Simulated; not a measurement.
## Quadrupolar parameters in CaZnGe2O6

The cell is a computed structure from the Materials Project (it need not be an observed phase), atoms as given.

Space group C2/c (No. 15); a = 10.3180, b = 9.1114, c = 5.5130 Å, β = 105.51°.

```csv
site,Wyckoff,site symmetry,x,y,z
Ca,4e,2,0.5000,0.1969,0.7500
Zn,4e,2,0.5000,0.5934,0.7500
Ge,8f,1,0.7157,0.9019,0.7745
O9,8f,1,0.6415,0.0299,0.5163
O13,8f,1,0.6362,0.2606,0.1548
O17,8f,1,0.8915,0.9073,0.8658
```

One atom of each set is listed; the run and its k-mesh use a cell of 20 atoms with edges of 6.88, 6.88, 5.51 Å.

Level of theory: DFT, PBE, plane waves and PAW, scalar-relativistic, 420 eV cutoff, Γ-centred 4×4×5 k-points, Fermi–Dirac smearing 0.02 eV.

V_zz is the principal component of the electric field gradient with the largest magnitude, η = (V_xx − V_yy)/V_zz and C_Q = eQV_zz/h.

43Ca: I = 7/2, Q = -40.80 mb; ⁶⁷Zn: I = 5/2, Q = 122.0 mb; ⁷³Ge: I = 9/2, Q = -196.0 mb; O-17: I = 5/2, Q = -25.58 mb. Quadrupole moments are those of Pyykkö's year-2017 table.

Task: What field gradients does the calculation give at each kind of site?

Result: 

```
site  atoms                                                first shell  V_zz (10²¹ V/m²)     η  C_Q (MHz)
  Ca      2                                         8 O at 2.37–2.72 Å              2.93  0.92      -2.89
  Zn      2                                         6 O at 2.10–2.22 Å             -1.19  0.22      -3.52
  Ge      4                                         4 O at 1.73–1.84 Å            -10.49  0.60       49.7
  O9      4  2 Ge at 1.82–1.84 Å, angle 128°; also 2 Ca at 2.67–2.72 Å             10.15  0.59      -6.28
 O13      4        1 Ge at 1.73 Å, 1 Zn at 2.10 Å; also 1 Ca at 2.37 Å             10.94  0.21      -6.77
 O17      4   1 Ge at 1.75 Å, 2 Zn at 2.11–2.22 Å; also 1 Ca at 2.39 Å             10.04  0.28      -6.21
```

At O9 V_zz runs parallel to the line that joins its two neighbours (within 3°). At O13 V_zz points along the shorter of its two bonds, to Ge (within 7°). At O17 V_zz points along its shortest bond, to Ge (within 5°).

The run behind this (20 atoms in its input) needed 61 s of wall time on one thread of Arm Neoverse V2. Command: `dft run input.yaml --threads 1 --pin off --max-ram 2560MiB --backend cpu --events-out ev --progress --plain --runs-dir out`. The host was shared, and the program was a development build.
